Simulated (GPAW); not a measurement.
Write an ASE script for GPAW 26.7.0 that does the following.

```yaml
Task: single point
Functional: PBE
Potentials_or_basis: GPAW PAW data sets (gpaw-data 1.2.1)
Cutoff: 600 eV
Basis: pw
k_mesh: 6 × 5 × 3
Occupations: fermi-dirac, width 0.05 eV
Spin: collinear spin, ferromagnetic start
Starting_moments: "[0.0, 0.0, 3.0, 3.0, 0.0, 0.0] μB"
Maxiter: 150
```

CrSBr:

```
CELL_PARAMETERS angstrom
3.54046 0.00000 0.00000
0.00000 4.75547 0.00000
0.00000 0.00000 8.39404
ATOMIC_POSITIONS crystal
Br 0.50000 0.50000 0.33404
Br 0.00000 0.00000 0.66596
Cr 0.00000 0.50000 0.12126
Cr 0.50000 0.00000 0.87874
S 0.00000 0.00000 0.07050
S 0.50000 0.50000 0.92950
```

The cell is a database's computed one.

The input as run:

run.py

```python
from ase import Atoms
from ase.dft.bandgap import bandgap
from ase.io import write
from ase.units import GPa
from gpaw import GPAW, PW

atoms = Atoms(['Br', 'Br', 'Cr', 'Cr', 'S', 'S'],
              cell=[[3.54045614, 0.0, 0.0],
                    [0.0, 4.75547185, 0.0],
                    [0.0, 0.0, 8.39404235]],
              scaled_positions=[[0.5, 0.5, 0.33404214],
                                [0.0, 0.0, 0.66595786],
                                [0.0, 0.5, 0.1212566],
                                [0.5, 0.0, 0.8787434],
                                [0.0, 0.0, 0.07049857],
                                [0.5, 0.5, 0.92950143]],
              pbc=True)
atoms.set_initial_magnetic_moments([0.0, 0.0, 3.0, 3.0, 0.0, 0.0])

calc = GPAW(mode=PW(600),
            xc='PBE',
            kpts={'size': (6, 5, 3), 'gamma': True},
            occupations={'name': 'fermi-dirac', 'width': 0.05},
            nbands=37,
            convergence={'density': 1e-05, 'energy': 1e-05},
            maxiter=150,
            txt='gpaw.txt')
atoms.calc = calc
energy = atoms.get_potential_energy()
forces = atoms.get_forces()
stress = atoms.get_stress()
calc.write('gs.gpw')
write('result.traj', atoms)
print(f'Energy: {energy:.6f} eV')
print('Forces (eV/A):')
print(forces.round(4))
print('Stress (GPa):', (stress / GPa).round(3))
print('Moments:', calc.get_magnetic_moments().round(3))
print('Fermi level:', round(calc.get_fermi_level(), 4), 'eV')
print(f'Gap: {bandgap(calc)[0]:.4f} eV, direct: {bandgap(calc, direct=True)[0]:.4f} eV')
```

Potentials or basis: GPAW PAW data sets (gpaw-data 1.2.1), pw.

Launch:

```sh
$ OMP_NUM_THREADS=1 python run.py
```

It gave:

- Pressure: 0.4 GPa
- Largest force: 0.104 eV/Å
- Band gap on the k mesh: 0.38 eV, direct
- Net moment: 6.00 μB per cell
- Site moments: Br +0.00; Cr +2.79; S -0.10 μB

Caveat: an odd mesh through Γ misses points on the zone boundary, where band edges often lie; only a ferromagnetic start was run, and an antiferromagnetic order may lie lower in energy.

Wall time 3.6 min on 1 thread of Arm Neoverse V1, with other jobs on the host, peak memory 0.37 GiB.
